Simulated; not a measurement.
# InRh (Pm-3m): notebook

The runs below take InRh through relaxation of cell and atoms, with PBE.

Program: an electronic-structure code. These are calculated values, not measurements. Logs are shortened: lines on timing, memory, paths and dates and some standing lists are left out, and cuts for length are marked.

**1. The structure**

The structure is cubic, space group Pm-3m (No. 221). The conventional cell has a = 3.196 Å, b = 3.196 Å, c = 3.196 Å, α = 90.00°, β = 90.00°, γ = 90.00°. In (site symmetry m-3m) is surrounded by 8 Rh at 2.77 Å. Rh (site symmetry m-3m) has 8 In at 2.77 Å as nearest neighbours.

**2. Relaxation of cell and atoms, PBE, target pressure 10 GPa, at which the enthalpy is minimised**

input.yaml

```yaml
crystal:
  lattice:
    - [3.196, 0.0, 0.0]
    - [0.0, 3.196, 0.0]
    - [0.0, 0.0, 3.196]
  atoms:
    - { symbol: In, position: [0.5, 0.5, 0.5] }
    - { symbol: Rh, position: [0.0, 0.0, 0.0] }
hamiltonian:
  xc: pbe
  pseudopotentials: { kind: paw }
kpoints:
  mp_grid: { grid: [8, 8, 8] }
scf:
  occupations: { method: fermi_dirac, width: 0.05 }
output:
  forces: true
  stress: true
  eigenvalues: true
relax:
  f_tol: 0.01
  max_steps: 40
  cell: { stress_tol: 0.05, p_target: 10.0 }
```

Potentials or basis: built-in PAW.

The run is started by

```sh
> dft run input.yaml --threads 2 --pin off --max-ram 5632MiB --backend cpu --events-out ev --progress --plain --runs-dir out
```

Output:

```text
Warning: RAYON_NUM_THREADS=2 ignored (pool sized by the plan → 2); use --threads N
Engine: dft, x86_64-unknown-linux-gnu
Pseudopotentials: kind: paw
Pseudopotential: In, paw, valence charge 13, recommended cutoff 420 eV (normal), In.paw
Pseudopotential: Rh, paw, valence charge 17, recommended cutoff 420 eV (normal), Rh.paw
Functional definition: PBE
  parameter kappa = 0.804
  parameter beta = 0.06672455060314922
  exchange = pbe_x(kappa = kappa, mu = beta*pi^2/3)
  correlation = pbe_c(beta = beta)
Crystal: 2 atoms, lattice volume = 32.645 Å³
Basis set: ecut = 420 eV, 619 PW (Γ), exchange–correlation on 48×48×48 points (8 copies of the dense FFT grid, shifted against one another)
Bands: 19, of which v1, the nominal top of the filled ones, is band 15 counted from 1 (14 counted from 0)
Symmetry: 48 space group operations
Space group: Pm-3m (ITA 221), of the structure as read, at distance tolerance 3.2e-5 Å
k-points: 35 of 512
Non-local potential: In, projectors of the file, l = 0: 2, l = 1: 2, l = 2: 2, l = 3: 2
Non-local potential: Rh, projectors of the file, l = 0: 3, l = 1: 2, l = 2: 2, l = 3: 1
PAW form: soft (Blöchl's): semilocal exchange-correlation on the pseudo side does not see the compensation charge
PAW one-centre angular grid: In, 590 points (default); XC on 64 Gauss nodes
PAW one-centre angular grid: Rh, 590 points (default); XC on 64 Gauss nodes
Initial density: superposition of atomic densities (neutral atoms: chi_scale 0, normalization atom), corrected by the library's trained network
Initial wavefunctions: pseudopotential atomic-orbital guess
Functional: x = pbe(κ = 0.804, μ = 0.2195149727645171), c = pbe(β = 0.06672455060314922)
SCF iter   1: F=—  HF=-12001.512431 eV  |F-HF|=—  |Δ(HF+E_count)|=         —  Δρ=1.44e-3  dr2=4.24e-4  ethr=1.77e-3  ⟨swp⟩=5.8  Hψ=2924  notcnv=0
preconditioner: auto → none  [metal: Δε(μ)=0.048 eV  Ē_g=13.746 eV  σ=0.050 eV  W_gap=0.24  n_scr=6 (ndim 8)  ℏωp=30.5 eV  f_vac=0.000  D(μ)=1.39/eV (n_scr^D=6)  sad-step TF]
SCF iter   2: F=—  HF=-12001.513090 eV  |F-HF|=—  |Δ(HF+E_count)|=   6.60e-4  Δρ=8.42e-4  dr2=1.83e-4  ethr=1.41e-6  ⟨swp⟩=3.0  Hψ=1622  notcnv=0
SCF iter   3: F=—  HF=-12001.513161 eV  |F-HF|=—  |Δ(HF+E_count)|=   7.04e-5  Δρ=1.82e-4  dr2=8.22e-6  ethr=6.09e-7  ⟨swp⟩=2.0  Hψ=1018  notcnv=0
SCF iter   4: F=—  HF=-12001.513150 eV  |F-HF|=—  |Δ(HF+E_count)|=   1.08e-5  Δρ=3.63e-5  dr2=1.84e-7  ethr=2.74e-8  ⟨swp⟩=2.0  Hψ=925  notcnv=0
iter 5 did not close the SCF: its close was put off for the readings that it lacked (scf_convergence_deferred on its scf_iter line)
SCF iter   5: F=-12001.513150 eV  HF=-12001.513150 eV  |F-HF|=3.50e-9  |Δ(HF+E_count)|=   1.77e-8  Δρ=1.00e-5  dr2=1.28e-8  ethr=6.12e-10  ⟨swp⟩=2.2  Hψ=1117  notcnv=0
SCF iter   6: F=-12001.513150 eV  HF=-12001.513150 eV  |F-HF|=9.09e-11  |Δ(HF+E_count)|=   5.54e-9  Δρ=1.48e-6  dr2=3.75e-10  ethr=4.27e-11  ⟨swp⟩=2.1  Hψ=2154  notcnv=0
SCF 1 converged in 6 iterations: F = -12001.513150 eV  dr2 = 3.75e-10
relax step   1: F+E_penalty+E_count = -12001.51315013 eV  Δ(F+E_penalty+E_count) = +0.000e0 eV  max|allowed force component| = 1.874e-29 eV/Å  Δτ_max = 0.0000 Å  P = +6.340 GPa  Ω = 32.645 Å³  (6 SCF iters, dr2 threshold 1.00e-7 eV, accepted)
Crystal: 2 atoms, lattice volume = 30.982 Å³
Initial density: handed on by an earlier stage of this run
Initial wavefunctions: those handed on with the density
iter 1 solved again at ethr=1.72e-5 eV; its pass at ethr=3.10e-3 eV (dr2=5.15e-3 eV) is discarded
SCF iter   1: F=—  HF=-12001.396035 eV  |F-HF|=—  |Δ(HF+E_count)|=         —  Δρ=3.82e-3  dr2=5.23e-3  ethr=1.72e-5  ⟨swp⟩=1.0  Hψ=3806  notcnv=0
preconditioner: auto → none  [metal: Δε(μ)=0.062 eV  Ē_g=14.157 eV  σ=0.050 eV  W_gap=0.30  n_scr=6 (ndim 8)  ℏωp=31.3 eV  f_vac=0.000  D(μ)=1.31/eV (n_scr^D=6)]
SCF iter   2: F=—  HF=-12001.395152 eV  |F-HF|=—  |Δ(HF+E_count)|=   8.83e-4  Δρ=1.13e-3  dr2=2.83e-4  ethr=1.72e-5  ⟨swp⟩=2.0  Hψ=789  notcnv=0
SCF iter   3: F=—  HF=-12001.395133 eV  |F-HF|=—  |Δ(HF+E_count)|=   1.92e-5  Δρ=3.21e-4  dr2=1.66e-5  ethr=9.45e-7  ⟨swp⟩=1.3  Hψ=685  notcnv=0
SCF iter   4: F=—  HF=-12001.395126 eV  |F-HF|=—  |Δ(HF+E_count)|=   6.61e-6  Δρ=2.85e-5  dr2=8.69e-8  ethr=5.54e-8  ⟨swp⟩=2.5  Hψ=1097  notcnv=0
iter 5 did not close the SCF: its close was put off for the readings that it lacked (scf_convergence_deferred on its scf_iter line)
SCF iter   5: F=-12001.395126 eV  HF=-12001.395126 eV  |F-HF|=7.82e-11  |Δ(HF+E_count)|=   9.00e-9  Δρ=9.24e-6  dr2=7.54e-9  ethr=2.90e-10  ⟨swp⟩=2.0  Hψ=977  notcnv=0
SCF iter   6: F=-12001.395126 eV  HF=-12001.395126 eV  |F-HF|=7.09e-11  |Δ(HF+E_count)|=   2.67e-9  Δρ=1.18e-6  dr2=1.17e-10  ethr=2.51e-11  ⟨swp⟩=1.7  Hψ=2170  notcnv=0
SCF 2 converged in 6 iterations: F = -12001.395126 eV  dr2 = 1.17e-10
relax step   2: F+E_penalty+E_count = -12001.39512616 eV  Δ(F+E_penalty+E_count) = +1.180e-1 eV  max|allowed force component| = 3.681e-30 eV/Å  Δτ_max = 0.0000 Å  P = +17.158 GPa  Ω = 30.982 Å³  energy of the carried Pulay correction = +1.135e-3 eV  (6 SCF iters, dr2 threshold 2.00e-7 eV, rejected (line search))
Crystal: 2 atoms, lattice volume = 32.063 Å³
iter 1 solved again at ethr=7.76e-6 eV; its pass at ethr=3.10e-3 eV (dr2=2.33e-3 eV) is discarded
SCF iter   1: F=—  HF=-12001.484776 eV  |F-HF|=—  |Δ(HF+E_count)|=         —  Δρ=2.49e-3  dr2=2.36e-3  ethr=7.76e-6  ⟨swp⟩=1.1  Hψ=4130  notcnv=0
preconditioner: auto → none  [metal: Δε(μ)=0.049 eV  Ē_g=13.883 eV  σ=0.050 eV  W_gap=0.24  n_scr=6 (ndim 8)  ℏωp=30.8 eV  f_vac=0.000  D(μ)=1.36/eV (n_scr^D=6)]
SCF iter   2: F=—  HF=-12001.484394 eV  |F-HF|=—  |Δ(HF+E_count)|=   3.83e-4  Δρ=7.55e-4  dr2=1.41e-4  ethr=7.76e-6  ⟨swp⟩=2.0  Hψ=767  notcnv=0
SCF iter   3: F=—  HF=-12001.484384 eV  |F-HF|=—  |Δ(HF+E_count)|=   9.28e-6  Δρ=2.05e-4  dr2=7.09e-6  ethr=4.69e-7  ⟨swp⟩=1.5  Hψ=692  notcnv=0
SCF iter   4: F=—  HF=-12001.484385 eV  |F-HF|=—  |Δ(HF+E_count)|=   2.21e-7  Δρ=1.77e-5  dr2=2.83e-8  ethr=2.36e-8  ⟨swp⟩=2.5  Hψ=1134  notcnv=0
SCF iter   5: F=—  HF=-12001.484382 eV  |F-HF|=—  |Δ(HF+E_count)|=   2.97e-6  Δρ=4.63e-6  dr2=2.88e-9  ethr=9.43e-11  ⟨swp⟩=2.0  Hψ=983  notcnv=0
SCF iter   6: F=—  HF=-12001.484382 eV  |F-HF|=—  |Δ(HF+E_count)|=  7.82e-11  Δρ=6.08e-7  dr2=1.14e-10  ethr=9.59e-12  ⟨swp⟩=2.0  Hψ=1007  notcnv=0
SCF iter   7: F=-12001.484382 eV  HF=-12001.484382 eV  |F-HF|=3.64e-12  |Δ(HF+E_count)|=  2.36e-11  Δρ=9.81e-8  dr2=1.95e-12  ethr=1.00e-12  ⟨swp⟩=5.1  Hψ=2637  notcnv=0
SCF 3 converged in 7 iterations: F = -12001.484382 eV  dr2 = 1.95e-12
relax step   3: F+E_penalty+E_count = -12001.48438161 eV  Δ(F+E_penalty+E_count) = +2.877e-2 eV  max|allowed force component| = 2.695e-30 eV/Å  Δτ_max = 0.0000 Å  P = +9.766 GPa  Ω = 32.063 Å³  energy of the carried Pulay correction = +3.908e-4 eV  (7 SCF iters, accepted)
Crystal: 2 atoms, lattice volume = 32.026 Å³
iter 1 solved again at ethr=1.10e-8 eV; its pass at ethr=3.10e-3 eV (dr2=3.29e-6 eV) is discarded
SCF iter   1: F=—  HF=-12001.482106 eV  |F-HF|=—  |Δ(HF+E_count)|=         —  Δρ=8.78e-5  dr2=2.96e-6  ethr=1.10e-8  ⟨swp⟩=2.0  Hψ=3573  notcnv=0
preconditioner: auto → none  [metal: Δε(μ)=0.051 eV  Ē_g=13.891 eV  σ=0.050 eV  W_gap=0.25  n_scr=6 (ndim 8)  ℏωp=30.8 eV  f_vac=0.000  D(μ)=1.36/eV (n_scr^D=6)]
SCF iter   2: F=—  HF=-12001.482101 eV  |F-HF|=—  |Δ(HF+E_count)|=   4.73e-6  Δρ=2.58e-5  dr2=1.67e-7  ethr=9.86e-9  ⟨swp⟩=2.0  Hψ=769  notcnv=0
iter 3 did not close the SCF: its close was put off for the readings that it lacked (scf_convergence_deferred on its scf_iter line)
SCF iter   3: F=-12001.482101 eV  HF=-12001.482101 eV  |F-HF|=1.45e-9  |Δ(HF+E_count)|=   1.16e-8  Δρ=7.13e-6  dr2=8.91e-9  ethr=5.56e-10  ⟨swp⟩=1.4  Hψ=688  notcnv=0
iter 4 did not close the SCF: its close was put off for the readings that it lacked (scf_convergence_deferred on its scf_iter line)
SCF iter   4: F=-12001.482101 eV  HF=-12001.482101 eV  |F-HF|=3.64e-12  |Δ(HF+E_count)|=   1.01e-9  Δρ=5.98e-7  dr2=3.57e-11  ethr=2.97e-11  ⟨swp⟩=2.5  Hψ=1060  notcnv=0
iter 5 did not close the SCF: its close was put off for the readings that it lacked (scf_convergence_deferred on its scf_iter line)
SCF iter   5: F=-12001.482101 eV  HF=-12001.482101 eV  |F-HF|=3.64e-12  |Δ(HF+E_count)|=  1.64e-11  Δρ=1.82e-7  dr2=3.62e-12  ethr=1.00e-12  ⟨swp⟩=1.0  Hψ=666  notcnv=0
iter 6 did not close the SCF: its close was put off for the readings that it lacked (scf_convergence_deferred on its scf_iter line)
SCF iter   6: F=-12001.482101 eV  HF=-12001.482101 eV  |F-HF|=5.46e-12  |Δ(HF+E_count)|=    0.00e0  Δρ=2.09e-8  dr2=1.39e-13  ethr=1.00e-12  ⟨swp⟩=1.0  Hψ=665  notcnv=0
SCF iter   7: F=-12001.482101 eV  HF=-12001.482101 eV  |F-HF|=3.64e-12  |Δ(HF+E_count)|=  1.82e-12  Δρ=4.24e-9  dr2=2.92e-15  ethr=1.00e-12  ⟨swp⟩=1.0  Hψ=1470  notcnv=0
SCF 4 converged in 7 iterations: F = -12001.482101 eV  dr2 = 2.92e-15
relax step   4: F+E_penalty+E_count = -12001.48210093 eV  Δ(F+E_penalty+E_count) = +2.281e-3 eV  max|allowed force component| = 7.363e-30 eV/Å  Δτ_max = 0.0000 Å  P = +9.999 GPa  Ω = 32.026 Å³  energy of the carried Pulay correction = +4.162e-4 eV  (7 SCF iters, dr2 threshold 1.37e-7 eV, accepted)
Initial wavefunctions: pseudopotential atomic-orbital guess (no wavefunctions were taken with the density)
iter 1 solved again at ethr=5.51e-9 eV; its pass at ethr=3.10e-3 eV (dr2=1.65e-6 eV) is discarded
SCF iter   1: F=—  HF=-12001.481660 eV  |F-HF|=—  |Δ(HF+E_count)|=         —  Δρ=5.63e-5  dr2=1.89e-7  ethr=5.51e-9  ⟨swp⟩=4.1  Hψ=5155  notcnv=0
SCF iter   2: F=—  HF=-12001.481655 eV  |F-HF|=—  |Δ(HF+E_count)|=   4.26e-6  Δρ=2.46e-5  dr2=3.16e-8  ethr=6.30e-10  ⟨swp⟩=2.3  Hψ=1187  notcnv=0
SCF iter   3: F=—  HF=-12001.481655 eV  |F-HF|=—  |Δ(HF+E_count)|=   2.89e-8  Δρ=5.48e-6  dr2=1.39e-9  ethr=1.05e-10  ⟨swp⟩=2.0  Hψ=1077  notcnv=0
SCF iter   4: F=—  HF=-12001.481655 eV  |F-HF|=—  |Δ(HF+E_count)|=   2.39e-9  Δρ=8.62e-7  dr2=1.16e-10  ethr=4.63e-12  ⟨swp⟩=2.0  Hψ=1176  notcnv=0
iter 5 did not close the SCF: its close was put off for the readings that it lacked (scf_convergence_deferred on its scf_iter line)
SCF iter   5: F=-12001.481655 eV  HF=-12001.481655 eV  |F-HF|=3.64e-12  |Δ(HF+E_count)|=  4.37e-11  Δρ=2.46e-7  dr2=5.84e-12  ethr=1.00e-12  ⟨swp⟩=1.0  Hψ=665  notcnv=0
SCF iter   6: F=-12001.481655 eV  HF=-12001.481655 eV  |F-HF|=5.46e-12  |Δ(HF+E_count)|=    0.00e0  Δρ=8.50e-9  dr2=8.44e-15  ethr=1.00e-12  ⟨swp⟩=4.0  Hψ=2720  notcnv=0
SCF 5 converged in 6 iterations: F = -12001.481655 eV  dr2 = 8.44e-15
relax step   5: F+E_penalty+E_count = -12001.48165531 eV  Δ(F+E_penalty+E_count) = +4.456e-4 eV  max|allowed force component| = 1.315e-29 eV/Å  Δτ_max = 0.0000 Å  P = +10.007 GPa  Ω = 32.026 Å³  stress off target by 7.16e-3 GPa  SCF on the basis re-selected at this cell (its energy is not comparable with the rows above)  (6 SCF iters)
basis re-selected at this cell: Δ(F+E_penalty+E_count) = +4.456e-4 eV, ΔP = +0.009 GPa vs the last step (what re-selecting the basis moved, of the pressure what is left beyond the Pulay correction that the steps carried, after the strain that the cell walked since its last selection, with what the two solves' SCF thresholds leave and, on support functions, any second-order correction that the steps lacked; it is no measure of the basis error at this ecutwfc). This SCF's stress stands 7.16e-3 GPa from its target on what of the cell is left free (relax.cell.stress_tol is 5.00e-2 GPa) and its largest allowed force component is 1.31e-29 eV/Å (relax.f_tol is 1.00e-2 eV/Å): within both
SCF converged after 6 iterations
Free energy (F): -12001.481655 eV
Harris-Foulkes:  -12001.481655 eV  (|F-HF|=5.46e-12)
Internal energy: -12001.471319 eV  (E = F + TS)
E sigma→0 (E₀):  -12001.476487 eV
Entropy (-TS):   -0.010336 eV (-5.168 meV/atom)
Fermi energy:    18.695414 eV
--- Per-component energies (eV) ---
  E_band       = -61.269477
  E_kinetic    = 824.370673
  E_local      = -2583.560748  (includes V_loc(G=0)·N_el)
  E_nonlocal   = 725.413801
  E_hartree    = 966.543047
  E_xc         = -439.023941
  E_vxc        = -380.519864  (∫ρ·V_xc dr)
  E_paw        = -7745.410055  (= ΣΔE_a)
  E_vpaw       = -580.060339  (= ΣTr[D̂ρ^β])
  E_aug_tail   = 0.000911  (compensation charges beyond the density's cutoff)
  E_ewald      = -3749.805008
  E_smearing   = -0.010336  (= −TS)
  E_closure    = -0.000000  (closes the sum)
  Σ components = -12001.481655   (vs F -12001.481655, Δ=0.00e0)
--- Forces (eV/Å), atoms counted from 1 ---
  atom   1  In     0.00000000    -0.00000000    -0.00000000
  atom   2  Rh    -0.00000000    -0.00000000     0.00000000
  max |Σ_I F_I| component: 2.42e-29 eV/Å
--- Stress (GPa, compression-positive) ---
       10.007155       0.000000      -0.000000
        0.000000      10.007155      -0.000000
        0.000000      -0.000000      10.007155
  P = ⅓ Tr σ = 10.0072 GPa (100.072 kbar)
--- Band table (eV; the first three rows and the last of 35) ---
  k-point 0: bands = ["-59.5398", "-27.4641", "-27.4641", "-27.4641", "3.5829", "3.5829", "4.1151", "4.1151", "4.1151", "8.0573", "15.1882", "15.1882", "17.4106", "17.4106", "17.4106", "23.3181", "23.3181", "23.3181", "29.9682"]
  k-point 1: bands = ["-59.5392", "-27.4749", "-27.4633", "-27.4633", "3.5955", "3.6496", "4.0965", "4.0965", "4.1219", "8.3296", "15.1850", "15.2172", "17.1307", "17.1307", "17.3924", "21.9415", "23.9314", "23.9314", "30.1736"]
  k-point 2: bands = ["-59.5377", "-27.5010", "-27.4616", "-27.4616", "3.6262", "3.8100", "4.0519", "4.0519", "4.1381", "9.1381", "15.0328", "15.1770", "16.5781", "16.5781", "17.3482", "19.8763", "25.4834", "25.4834", "29.6373"]
  k-point 34: bands = ["-59.5276", "-27.5230", "-27.5230", "-27.5230", "3.7817", "3.7817", "3.7817", "4.3954", "4.3954", "13.7570", "13.7570", "13.7570", "18.2014", "18.2014", "19.0699", "23.0129", "23.0129", "23.0129", "24.4569"]
--- Relaxed structure (4 steps of the walk, 3 accepted, 1 SCFs on fresh bases) ---
  F+E_penalty+E_count = -12001.48165531 eV   max|allowed force component| = 1.315e-29 eV/Å   (the final SCF, on the basis selected at the relaxed cell)
  cell:  # Å, volume = 32.0256 Å³
    - [3.175647799478385, 1.2438297557500897e-34, 1.6450651608307639e-34]
    - [2.527783052008247e-34, 3.175647799478385, 9.62964972193618e-35]
    - [2.929018457088921e-34, 9.62964972193618e-35, 3.175647799478385]
  atoms:
    - { symbol: In, position: [0.49999999999999994, 0.49999999999999994, 0.49999999999999994] }
    - { symbol: Rh, position: [-3.425420604673852e-48, 5.7090343411230864e-49, 5.852095443365248e-97] }
```

Wall time 4.8 s (2 threads of Intel Xeon Platinum 8259CL at 2.50GHz (Skylake/Cascade Lake), shared host); peak memory 0.39 GiB.

What came out:

- Free energy: -12001.4817 eV
- Relaxed volume: 16.01 Å³/atom
- Relaxed cell: a = 3.176 Å, b = 3.176 Å, c = 3.176 Å, α = 90.00°, β = 90.00°, γ = 90.00°
- Space group after relaxing (to 0.05 Å): Pm-3m (No. 221)
- Energy change on relaxing (the enthalpy is what falls): +15.7 meV/atom
- Ionic steps: 4
- Pressure after relaxing: 10.0 GPa
- Band gap on the k mesh: none (metal or under the smearing width)

The path:
| step | energy change (eV) | largest force (eV/Å) | volume (Å³) |
| --- | --- | --- | --- |
| 1 | 0.0000 | 0.0000 | 32.65 |
| 2 | 0.0288 | 0.0000 | 32.06 |
| 3 | 0.0310 | 0.0000 | 32.03 |
| 4 | 0.0315 | 0.0000 | 32.03 |

Final structure:
```cif
data_structure
_symmetry_space_group_name_H-M 'P 1'
_symmetry_Int_Tables_number 1
_cell_length_a 3.1756
_cell_length_b 3.1756
_cell_length_c 3.1756
_cell_angle_alpha 90.000
_cell_angle_beta 90.000
_cell_angle_gamma 90.000
_cell_volume 32.03
loop_
_atom_site_label
_atom_site_type_symbol
_atom_site_fract_x
_atom_site_fract_y
_atom_site_fract_z
_atom_site_occupancy
In1 In 0.50000 0.50000 0.50000 1
Rh1 Rh 0.00000 0.00000 0.00000 1
```

Levels at points of the mesh, in eV from the Fermi level:
```
              k point  band 13  band 14  band 15  band 16  band 17  band 18
   (0.00, 0.00, 0.00)    -1.28    -1.28    -1.28     4.62     4.62     4.62
  (0.00, 0.00, -0.50)    -2.73    -2.73    -1.41     0.03    10.16    10.97
 (0.00, -0.50, -0.50)    -2.42    -1.86    -1.86    -0.56     3.03     3.72
(-0.50, -0.50, -0.50)    -0.49    -0.49     0.37     4.32     4.32     4.32
```

Caveat: the plane-wave basis is chosen anew once the cell has moved, so the energies of steps on either side of that aren't comparable.

**3. Relaxation of cell and atoms, PBE, target pressure 20 GPa, at which the enthalpy is minimised**

Edit input.yaml of step 2 so:

```diff
@@ -19,2 +19,6 @@
   eigenvalues: true
+  write_density: true
+  write_potential: true
+  elf: true
+  volumetric_format: npy
 relax:
@@ -22,2 +26,2 @@
   max_steps: 40
-  cell: { stress_tol: 0.05, p_target: 10.0 }
+  cell: { stress_tol: 0.05, p_target: 20.0 }
```

Potentials or basis: built-in PAW.

The run is started by

```sh
> dft run input.yaml --threads 2 --pin off --max-ram 5632MiB --backend cpu --events-out ev --progress --plain --runs-dir out
```

Run time: 4.6 s. Hardware: 2 threads of Intel Xeon Platinum 8259CL at 2.50GHz (Skylake/Cascade Lake), shared host; peak memory 0.39 GiB.

Results (log left out):

```
Free energy                                            : -12001.3521 eV
Relaxed volume                                         : 15.31 Å³/atom
Relaxed cell                                           : a = 3.129 Å, b = 3.129 Å, c = 3.129 Å, α = 90.00°, β = 90.00°, γ = 90.00°
Space group after relaxing (to 0.05 Å)                 : Pm-3m (No. 221)
Energy change on relaxing (the enthalpy is what falls) : +80.5 meV/atom
Ionic steps                                            : 4
Pressure after relaxing                                : 20.0 GPa
Band gap on the k mesh                                 : none (metal or under the smearing width)
```

The path:
```csv
step,energy change (eV),largest force (eV/Å),volume (Å³)
1,0.0000,0.0000,32.65
2,0.1261,0.0000,30.91
3,0.1595,0.0000,30.62
4,0.1610,0.0000,30.62
```

Final structure:
```cif
data_structure
_symmetry_space_group_name_H-M 'P 1'
_symmetry_Int_Tables_number 1
_cell_length_a 3.1285
_cell_length_b 3.1285
_cell_length_c 3.1285
_cell_angle_alpha 90.000
_cell_angle_beta 90.000
_cell_angle_gamma 90.000
_cell_volume 30.62
loop_
_atom_site_label
_atom_site_type_symbol
_atom_site_fract_x
_atom_site_fract_y
_atom_site_fract_z
_atom_site_occupancy
In1 In 0.50000 0.50000 0.50000 1
Rh1 Rh 0.00000 0.00000 0.00000 1
```

Levels at points of the mesh, in eV from the Fermi level:
```
              k point  band 12  band 13  band 14  band 15  band 16  band 17  band 18  band 19
   (0.00, 0.00, 0.00)    -3.74    -1.37    -1.37    -1.37     4.71     4.71     4.71    11.95
  (0.00, 0.00, -0.50)    -3.81    -2.93    -2.93    -1.52     0.03    10.32    11.43    11.43
 (0.00, -0.50, -0.50)    -2.59    -2.59    -1.97    -1.97    -0.59     3.32     3.94    10.46
(-0.50, -0.50, -0.50)    -5.26    -0.53    -0.53     0.57     4.42     4.42     4.42     6.00
```

Caveat: the plane-wave basis is chosen anew once the cell has moved, so the energies of steps on either side of that aren't comparable.
